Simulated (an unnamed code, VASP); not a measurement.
Two plane-wave programs on PbO2

```
Pb O
1.0
     3.77043    0.00000    0.00000
     0.00000    3.77043    0.00000
     0.00000    0.00000    5.79207
Pb O
2 4
Cartesian
  0.0000 0.0000 2.8960
  1.8852 1.8852 0.0000
  0.0000 1.8852 4.7216
  0.0000 1.8852 1.8256
  1.8852 0.0000 3.9665
  1.8852 0.0000 1.0705
```

Alike in both runs: functional PBE; k mesh 6 × 6 × 2; occupations gaussian, width 0.1 eV; no spin polarisation.

The unnamed code relaxed the structure, and its values are those at the end. VASP's run is a single point on that final structure, the one shown.

```csv
,VASP,unnamed code
version,VASP 6.6.1,unnamed code
potentials or method,"VASP PAW PBE potentials, release 64 (Pb_d, O)","scalar-relativistic, plane waves, PAW"
plane-wave cutoff (eV),520,420
valence electrons in the cell,52,52
```

The unnamed code gave:

| Quantity | Value |
| --- | --- |
| gap on the k mesh at the Fermi level (eV) | none |
| pressure (GPa) | 0.2 |
| rms of the force components (eV/Å) | 0.004 |

Q: Estimate VASP's values.

A: gap on the k mesh at the Fermi level (eV): none; pressure (GPa): 0.4; rms of the force components (eV/Å): 0.009.

A gap of «none» marks a metal or a gap that the smearing closes. With one functional, cell and mesh, what is left measures potentials, basis and numerics.

Caveats: the k mesh is coarse (spacing up to 0.54 Å⁻¹), so the values aren't converged. Spin-orbit coupling is left out, which matters for the levels of Pb.

Time and hardware:

|  | unnamed code | VASP |
| --- | --- | --- |
| wall time | 185 s | not given |
| run on | 1 thread | 1 core |
| processor | Arm Neoverse N1 | Intel Xeon 6975P-C (Granite Rapids) |
| launch command | `dft run input.yaml --threads 1 --pin off --max-ram 2560MiB --backend cpu --events-out ev --progress --plain --runs-dir out` | `mpirun -np 1 vasp_std > vasp.out` |

Each run was timed once on a host shared with other jobs, which can slow it. The unnamed code's time covers its whole relaxation, of 21 steps. The unnamed code was a development build.
